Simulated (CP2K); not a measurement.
Set up this calculation in CP2K 2026.2, as the native input.

| Property | Result |
| --- | --- |
| Task | single point |
| Functional | PBE |
| Potentials or basis | GTH_POTENTIALS Mn GTH-PBE-q15; POTENTIAL_UZH O GTH-PBE-q6; DZVP-MOLOPT-SR-GTH, DZVP-MOLOPT-PBE-GTH basis |
| Density cutoff | 8163 eV |
| k mesh | 8 × 8 × 8 |
| Occupations | fermi-dirac, width 0.05 eV |
| Spin | collinear spin, zero start |
| Starting moments | [0.0, 0.0, 0.0, 0.0] μB |
| SCF solver | diagonalisation with k points |
| Quickstep method | GPW |
| EPS_DEFAULT | 1.0E-10 |
| EPS_SCF | 1.0E-6 |
| MAX_SCF | 150 |
| SCF_GUESS | ATOMIC |
| k points reduced by the point group | yes |
| Mesh centred on Gamma | yes |
| CHOLESKY | OFF |
| EPS_EIGVAL | 1.0E-7 |
| MIXING METHOD | PULAY_MIXING |
| MIXING ALPHA | 0.4 |
| NBUFFER | 6 |
| NGRIDS | 5 |
| Basis sets | Mn DZVP-MOLOPT-SR-GTH-q15, O DZVP-MOLOPT-PBE-GTH-q6 |
| Potentials | Mn GTH-PBE-q15 of GTH_POTENTIALS, O GTH-PBE-q6 of POTENTIAL_UZH |
| MULTIPLICITY of the start | 1 |
| ADDED_MOS | [20, 20] |
| REL_CUTOFF (Ry) | 60 Ry |
| MIXING BETA (1/bohr) | 1.5 1/bohr |
| CUTOFF of the grids | 600 Ry |

Crystal: MnO.

```
Mn O
1.0
     6.28477    0.00000    0.00000
     1.57119    2.72138    0.00000
     1.57119    0.90713    2.56574
Mn O
2 2
Direct
  0.00000 0.00000 0.00000
  0.50000 0.00000 0.00000
  0.25000 0.50000 0.50000
  0.75000 0.50000 0.50000
```

One way to write it, as run:

mno_scf.inp

```
&GLOBAL
  PROJECT mno_scf
  RUN_TYPE ENERGY_FORCE
  PRINT_LEVEL LOW
&END GLOBAL
&FORCE_EVAL
  METHOD QS
  STRESS_TENSOR ANALYTICAL
  &DFT
    BASIS_SET_FILE_NAME BASIS_MOLOPT
    BASIS_SET_FILE_NAME BASIS_MOLOPT_UZH
    POTENTIAL_FILE_NAME GTH_POTENTIALS
    UKS T
    MULTIPLICITY 1
    &MGRID
      CUTOFF 600
      REL_CUTOFF 60
      NGRIDS 5
    &END MGRID
    &QS
      METHOD GPW
      EPS_DEFAULT 1.0E-10
    &END QS
    &KPOINTS
      SCHEME MONKHORST-PACK 8 8 8
      GAMMA_CENTERED T
      SYMMETRY T
      SYMMETRY_BACKEND SPGLIB
    &END KPOINTS
    &SCF
      SCF_GUESS ATOMIC
      EPS_SCF 1.0E-6
      MAX_SCF 150
      ADDED_MOS 20 20
      CHOLESKY OFF
      EPS_EIGVAL 1.0E-7
      &DIAGONALIZATION ON
        ALGORITHM STANDARD
      &END DIAGONALIZATION
      &MIXING ON
        METHOD PULAY_MIXING
        ALPHA 0.4
        BETA 1.5
        NBUFFER 6
      &END MIXING
      &SMEAR ON
        METHOD FERMI_DIRAC
        ELECTRONIC_TEMPERATURE [K] 580.226
      &END SMEAR
    &END SCF
    &XC
      &XC_FUNCTIONAL PBE
      &END XC_FUNCTIONAL
    &END XC
    &PRINT
      &KPOINTS ON
      &END KPOINTS
      &MULLIKEN ON
      &END MULLIKEN
      &MO ON
        ENERGIES T
        OCCUPATION_NUMBERS T
        &EACH
          QS_SCF 0
        &END EACH
        ADD_LAST NUMERIC
      &END MO
      &E_DENSITY_CUBE ON
        STRIDE 2
      &END E_DENSITY_CUBE
      &V_HARTREE_CUBE ON
        STRIDE 2
      &END V_HARTREE_CUBE
      &ELF_CUBE ON
        STRIDE 2
      &END ELF_CUBE
    &END PRINT
  &END DFT
  &SUBSYS
    &CELL
      A 6.2847660046 0.0000000000 0.0000000000
      B 1.5711915011 2.7213835084 0.0000000000
      C 1.5711915011 0.9071278361 2.5657449773
      PERIODIC XYZ
    &END CELL
    &COORD
      Mn  0.0000000000 0.0000000000 0.0000000000
      Mn  3.1423830023 0.0000000000 0.0000000000
      O   3.1423830022 1.8142556723 1.2828724887
      O   6.2847660045 1.8142556723 1.2828724887
    &END COORD
    &KIND Mn
      BASIS_SET DZVP-MOLOPT-SR-GTH-q15
      POTENTIAL GTH-PBE-q15
    &END KIND
    &KIND O
      BASIS_SET DZVP-MOLOPT-PBE-GTH-q6
      POTENTIAL GTH-PBE-q6
      POTENTIAL_FILE_NAME POTENTIAL_UZH
    &END KIND
    &PRINT
      &ATOMIC_COORDINATES ON
      &END ATOMIC_COORDINATES
      &CELL ON
      &END CELL
      &SYMMETRY ON
      &END SYMMETRY
    &END PRINT
  &END SUBSYS
  &PRINT
    &FORCES ON
    &END FORCES
    &STRESS_TENSOR ON
    &END STRESS_TENSOR
  &END PRINT
&END FORCE_EVAL
```

Potentials or basis: GTH_POTENTIALS Mn GTH-PBE-q15; POTENTIAL_UZH O GTH-PBE-q6; DZVP-MOLOPT-SR-GTH, DZVP-MOLOPT-PBE-GTH basis.

Command:

```sh
$ OMP_NUM_THREADS=1 cp2k.psmp -i mno_scf.inp -o mno_scf.out
```

It gave:

```yaml
Pressure: -33.7 GPa
Band_gap_on_the_k_mesh: none (metal or under the smearing width)
Net_moment: 0.00 μB per cell
Absolute_moment: 0.00 μB per cell
Mulliken_charges: Mn +0.86; O -0.86 e
```

Caveat: Mulliken charges move with the basis; the pressure on the cell as given is tens of GPa; the basis of atomic orbitals isn't converged, which shifts pressures, moduli and gaps; semilocal functionals often make such compounds metallic where correlation or magnetic order opens a gap, which also shifts bond lengths.

It took 2.1 min on 1 thread of Intel(R) Xeon(R) Platinum 8488C (Sapphire Rapids), on a shared host, peak memory 0.54 GiB.
